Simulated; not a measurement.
## What is wrong with this input? (F)

The input below was meant for crystalline F, with PBE, plane waves and PAW.

```yaml
crystal:
  lattice:
    - [2.75, -1.64, 0.0]
    - [2.75, 1.64, 0.0]
    - [-1.53472, 0.0, 7.11639]
  atoms:
    - { symbol: F, position: [0.968, 0.602, 0.0997] }
    - { symbol: F, position: [0.398, 0.032, 0.4003] }
    - { symbol: F, position: [0.032, 0.398, 0.9003] }
    - { symbol: F, position: [0.602, 0.968, 0.5997] }
basis:
  ecutwfc: 420
kpoints:
  mp_grid: { grid: [10, 10, 4] }
hamiltonian:
  xc: pbe
scf:
  occupations: { method: gaussian, width: 0.02 }
output:
  forces: true
  stress: true
  eigenvalues: true
magnetization:
  spin_orbit: true
```

From the log:

```text
Error: inconsistent input (magnetization.spin_orbit, magnetization.noncollinear): true requires noncollinear: true — spin–orbit coupling acts on 2-spinor wavefunctions; set both flags
```

**Question.** What is wrong, and how is it cured?

**Answer.** The fault is spin-orbit coupling without non-collinear spin. The coupling acts on two-component spinors. The cure is the spin-orbit key removed, as no coupling was intended (to keep it, non-collinear spin must be switched on).

Fix:

```diff
-magnetization:
-  spin_orbit: true
```

Result of the mended run: a pressure of -4.14 GPa, a largest force of 1.922 eV/Å, a gap on the mesh of 1.98 eV.